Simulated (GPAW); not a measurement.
Runs of GPAW 26.7.0 on SiC (Moissanite 3C). Symmetry: F-43m, No. 216, cubic system. The conventional cell has a = 4.358 Å, b = 4.358 Å, c = 4.358 Å, α = 90.00°, β = 90.00°, γ = 90.00°. Around Si (site symmetry -43m) lie 4 C at 1.89 Å. C (site symmetry -43m) has 4 Si at 1.89 Å as nearest neighbours. 

| task | level | potentials or basis | k mesh | cutoff (eV) | maxiter | band path | band points | eigensolver | mesh quality | gap on the mesh (eV) | V0 of scaled cells (Å³/atom) | B0 (GPa) |
| --- | --- | --- | --- | --- | --- | --- | --- | --- | --- | --- | --- | --- |
| band structure | vdW-DF | GPAW PAW data sets (gpaw-data 1.2.1), pw | 10 × 10 × 10 | 800 | 150 | GXWKGLUWLK,UX | 80 | - | not flagged | 1.64 | - | - |
| band structure | BEEF-vdW | GPAW PAW data sets (gpaw-data 1.2.1), pw | 10 × 10 × 10 | 800 | 150 | GXWKGLUWLK,UX | 80 | - | not flagged | (c) | - | - |
| equation of state | RPBE+D4 | the program's PAW data sets (release 1.2.1) made for this functional, pw | 10 × 10 × 10 | 800 | 150 | - | - | - | not flagged | - | (b) | (a) |
| equation of state | BEEF-vdW | GPAW PAW data sets (gpaw-data 1.2.1), pw | 10 × 10 × 10 | 800 | 150 | - | - | - | not flagged | - | 10.57 | 208 |
| single point | HSE06 | GPAW PAW data sets (gpaw-data 1.2.1), pw | 5 × 5 × 5 | 600 | 60 | - | - | - | coarse | 2.81 | - | - |
| equation of state | BLYP | PAW data sets generated in the run's folder for this functional, pw | 10 × 10 × 10 | 800 | 150 | - | - | davidson | not flagged | - | 10.79 | 199 |

Alike in all rows: no spin polarisation; cell as given; smearing fermi-dirac 0.05 eV.

Problem. Estimate the missing entries.

Solution. (a) 222; (b) 10.25; (c) 1.56.

Caveats: some runs use coarse meshes; the PAW data sets were made with another functional, which shifts forces and pressure a little (some runs); an odd mesh through Γ misses points on the zone boundary, where band edges often lie (some runs).

Runs at the PBE level aren't shown here.

Wall times with 2 atoms in the input: vdW-DF band structure, 29 s; BEEF-vdW band structure, 30 s; BLYP equation of state, 75 s; BEEF-vdW equation of state, 92 s; RPBE+D4 equation of state, 98 s; HSE06 single point, 24 min. They ran on one thread of Arm Neoverse V1. This isn't a like-for-like benchmark. The hosts were shared, so the times are rough.
